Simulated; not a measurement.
**Sensitivity of the gradients in BN with an N vacancy to the input**

This input was run with an electronic-structure code:

```yaml
crystal:
  lattice:
    - [7.5049186035, 0.0, 0.0]
    - [-3.7524593018, 6.4994501639, 0.0]
    - [0.0, 0.0, 7.36932017]
  atoms:
    - { symbol: B, position: [0.2222222222, 0.1111111111, 0.75], spin: 0.5 }
    - { symbol: B, position: [0.2222222222, 0.4444444444, 0.75] }
    - { symbol: B, position: [0.2222222222, 0.7777777778, 0.75] }
    - { symbol: B, position: [0.5555555556, 0.1111111111, 0.75] }
    - { symbol: B, position: [0.5555555556, 0.4444444444, 0.75] }
    - { symbol: B, position: [0.5555555556, 0.7777777778, 0.75] }
    - { symbol: B, position: [0.8888888889, 0.1111111111, 0.75], spin: 0.5 }
    - { symbol: B, position: [0.8888888889, 0.4444444444, 0.75] }
    - { symbol: B, position: [0.8888888889, 0.7777777778, 0.75], spin: 0.5 }
    - { symbol: B, position: [0.1111111111, 0.2222222222, 0.25] }
    - { symbol: B, position: [0.1111111111, 0.5555555556, 0.25] }
    - { symbol: B, position: [0.1111111111, 0.8888888889, 0.25] }
    - { symbol: B, position: [0.4444444444, 0.2222222222, 0.25] }
    - { symbol: B, position: [0.4444444444, 0.5555555556, 0.25] }
    - { symbol: B, position: [0.4444444444, 0.8888888889, 0.25] }
    - { symbol: B, position: [0.7777777778, 0.2222222222, 0.25] }
    - { symbol: B, position: [0.7777777778, 0.5555555556, 0.25] }
    - { symbol: B, position: [0.7777777778, 0.8888888889, 0.25] }
    - { symbol: "N", position: [0.0, 0.3333333333, 0.75] }
    - { symbol: "N", position: [0.0, 0.6666666667, 0.75] }
    - { symbol: "N", position: [0.3333333333, 0.0, 0.75] }
    - { symbol: "N", position: [0.3333333333, 0.3333333333, 0.75] }
    - { symbol: "N", position: [0.3333333333, 0.6666666667, 0.75] }
    - { symbol: "N", position: [0.6666666667, 0.0, 0.75] }
    - { symbol: "N", position: [0.6666666667, 0.3333333333, 0.75] }
    - { symbol: "N", position: [0.6666666667, 0.6666666667, 0.75] }
    - { symbol: "N", position: [0.0, 0.0, 0.25] }
    - { symbol: "N", position: [0.0, 0.3333333333, 0.25] }
    - { symbol: "N", position: [0.0, 0.6666666667, 0.25] }
    - { symbol: "N", position: [0.3333333333, 0.0, 0.25] }
    - { symbol: "N", position: [0.3333333333, 0.3333333333, 0.25] }
    - { symbol: "N", position: [0.3333333333, 0.6666666667, 0.25] }
    - { symbol: "N", position: [0.6666666667, 0.0, 0.25] }
    - { symbol: "N", position: [0.6666666667, 0.3333333333, 0.25] }
    - { symbol: "N", position: [0.6666666667, 0.6666666667, 0.25] }
magnetization:
  spin_polarized: true
total_charge: 1
kpoints:
  mp_grid: { grid: [3, 3, 3] }
scf:
  occupations: { method: fermi_dirac, width: 0.01 }
  eigensolver: { kind: davidson }
hamiltonian:
  xc: pbe
  pseudopotentials: { kind: paw }
output:
  forces: true
  stress: true
  populations: true
  efg:
    quadrupole_moments_barn: { B: 0.04059, "N": 0.02044 }
    contact_densities: true
basis:
  ecutwfc: "200 eV"
```

It converged. Of its output the block on the nuclei alone is shown, without the SCF iterations, energies, forces and stress (one atom of each set):

```
--- PAW observables at the nuclei: V_zz in 10²¹ V/m², potentials from the cell's mean, atoms counted from 1 ---
  atom   1  B  V_zz =    -1.850271   η = 0.6246   by run symmetry: allowed   C_q = -1.8160 MHz
            electrostatic potential = -318.163262 V   contact ρ = 487.221113 e/Å³   contact ρ_s (e/Å³): all electrons -0.000010, valence -0.000011
  atom   2  B  V_zz =    +1.990539   η = 0.0892   by run symmetry: allowed   C_q = +1.9536 MHz
            electrostatic potential = -319.573053 V   contact ρ = 487.194795 e/Å³   contact ρ_s (e/Å³): all electrons +0.000002, valence +0.000002
  atom   4  B  V_zz =    +1.770290   η = 0.1288   by run symmetry: allowed   C_q = +1.7375 MHz
            electrostatic potential = -319.465480 V   contact ρ = 487.081128 e/Å³   contact ρ_s (e/Å³): all electrons +0.000004, valence +0.000004
  atom  10  B  V_zz =    +1.882463   η = 0.0157   by run symmetry: allowed   C_q = +1.8476 MHz
            electrostatic potential = -321.074121 V   contact ρ = 487.119241 e/Å³   contact ρ_s (e/Å³): all electrons +0.000000, valence +0.000000
  atom  11  B  V_zz =    +1.881795   η = 0.0029   by run symmetry: allowed   C_q = +1.8469 MHz
            electrostatic potential = -321.106125 V   contact ρ = 487.116978 e/Å³   contact ρ_s (e/Å³): all electrons +0.000000, valence +0.000000
  atom  13  B  V_zz =    +1.887133   η = 0.0051   by run symmetry: allowed   C_q = +1.8521 MHz
            electrostatic potential = -321.107762 V   contact ρ = 487.119052 e/Å³   contact ρ_s (e/Å³): all electrons +0.000000, valence +0.000000
  atom  19  N  V_zz =    +1.302403   η = 0.7920   by run symmetry: allowed   C_q = +0.6437 MHz
            electrostatic potential = -505.560238 V   contact ρ = 1413.146788 e/Å³   contact ρ_s (e/Å³): all electrons +0.000003, valence +0.000004
  atom  23  N  V_zz =    -0.667790   η = 0.0000   by run symmetry: allowed   C_q = -0.3300 MHz
            electrostatic potential = -505.923654 V   contact ρ = 1412.963046 e/Å³   contact ρ_s (e/Å³): all electrons -0.000004, valence -0.000005
  atom  25  N  V_zz =    -0.620427   η = 0.0000   by run symmetry: allowed   C_q = -0.3066 MHz
            electrostatic potential = -505.943579 V   contact ρ = 1412.996084 e/Å³   contact ρ_s (e/Å³): all electrons -0.000010, valence -0.000011
  atom  27  N  V_zz =    -0.256677   η = 0.0000   by run symmetry: allowed   C_q = -0.1269 MHz
            electrostatic potential = -507.132838 V   contact ρ = 1413.080688 e/Å³   contact ρ_s (e/Å³): all electrons -0.000000, valence -0.000000
  atom  28  N  V_zz =    -0.496305   η = 0.0516   by run symmetry: allowed   C_q = -0.2453 MHz
            electrostatic potential = -507.235489 V   contact ρ = 1413.005647 e/Å³   contact ρ_s (e/Å³): all electrons -0.000000, valence -0.000000
  atom  32  N  V_zz =    -0.506391   η = 0.0000   by run symmetry: allowed   C_q = -0.2503 MHz
            electrostatic potential = -507.252103 V   contact ρ = 1413.003401 e/Å³   contact ρ_s (e/Å³): all electrons +0.000000, valence +0.000000
  atom  34  N  V_zz =    -0.509111   η = 0.0000   by run symmetry: allowed   C_q = -0.2516 MHz
            electrostatic potential = -507.255784 V   contact ρ = 1413.002433 e/Å³   contact ρ_s (e/Å³): all electrons +0.000000, valence +0.000000
```

Task: Can these gradients be trusted, and how do they compare with a run on standard settings?

Result: Not as converged values. Against the standard input the change is `scf.eigensolver.kind`: not typed → davidson; `basis.ecutwfc`: not typed → 200 eV. A site carries the number of its first atom; V_zz in 10²¹ V/m².

| site | atom | V_zz standard | η standard | V_zz here | η here |
| --- | --- | --- | --- | --- | --- |
| B1 | 1 | -2.73 | 0.60 | -1.85 | 0.62 |
| B2 | 2 | 2.94 | 0.07 | 1.99 | 0.09 |
| B4 | 4 | 2.71 | 0.10 | 1.77 | 0.13 |
| B10 | 10 | 2.81 | 0.01 | 1.88 | 0.02 |
| B11 | 11 | 2.81 | 0.00 | 1.88 | 0.00 |
| B13 | 13 | 2.82 | 0.00 | 1.89 | 0.01 |
| N19 | 19 | 1.41 | 0.22 | 1.30 | 0.79 |
| N25 | 25 | -0.12 | 0.00 | -0.62 | 0.00 |
| N27 | 27 | 0.39 | 0.00 | -0.26 | 0.00 |
| N28 | 28 | 0.050 | 0.80 | -0.50 | 0.05 |
| N32 | 32 | 0.035 | 0.00 | -0.51 | 0.00 |
| N34 | 34 | 0.030 | 0.00 | -0.51 | 0.00 |

The largest change of V_zz is on B2, from 2.94 to 1.99. In per cent, |V_zz| changes by -35 to -32 on B, -8 on N (all sites that start above 0.5). Where |V_zz| stays above 0.1, η moves most on N19, from 0.22 to 0.79. V_zz changes sign on N27 (same axis), N28 (same axis), N32 (same axis), N34 (same axis). The table leaves out 1 of the 13 sites, with |V_zz| up to 0.67; their tensors move by 0.48 at most along any direction. The statements above cover all sites. Its pressure is 11 GPa, against 2 GPa in the reference run. SCF iterations: 14 and 14. New warnings: cutoff below recommended. In the changed run the cutoff of 200 eV lies below the one recommended for these PAW files, so its values aren't converged ones.

On the reference run: The defect repeats with the cell of 35 atoms, so it feels its images: sites between two images don't show the values beside a lone defect, and zeros or small values of η there can come from the images' arrangement. B and N carry a gradient in the pure host already, so the values there aren't the defect's effect alone. A uniform background compensates the cell's charge. The start moments die out, and the run ends without spin. The neighbours have not yet relaxed around the defect (largest force 1.7 eV/Å), so a real crystal will differ.

Of two timed runs behind this (inputs of 35 atoms), the shorter took 69 s of wall time and the longer 94 s, on one thread of Arm Neoverse V1. Launch command: `dft run input.yaml --threads 1 --pin off --max-ram 3072MiB --backend cpu --events-out ev --progress --plain --runs-dir out`. The machines were shared, so the times are rough. The program was a development build.
